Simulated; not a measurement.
# MgO: the gap under strain, fitted and tested

Plane-wave DFT, r2SCAN, scalar-relativistic PAW potentials, cutoff 500 eV, no spin-orbit coupling; no spin polarisation. MgO in space group Fm-3m. Biaxial strain in the a-b plane; c and atoms relaxed (conventional cell); Kohn–Sham gaps sought over the whole zone.

```csv
strain (%),space group,gap (eV)
-3.0,I4/mmm,?
-2.0,I4/mmm,5.920
-1.0,I4/mmm,5.803
+0.0,Fm-3m,5.684
+1.0,I4/mmm,5.529
+2.0,I4/mmm,5.373
+3.0,I4/mmm,5.217
```

Q: Fit the given gaps and predict the missing one.

A: Next to zero the slopes are -119 meV per % on the compressed side and -155 on the stretched side. The slope drops at zero, where the strain lowers the symmetry and can split a degenerate edge, with another member setting the gap on each side, so only the side of the missing row is fitted, by a line: E_g = 5.684 -0.1180 ε eV (ε in %; scatter 1 meV). At -3.0 % this gives 6.038 eV; the run gave 6.036 eV, 2 meV away. The fit holds.

Cost: about 2.2 core-minutes for the runs cited, on Arm Neoverse V1 (shared hosts).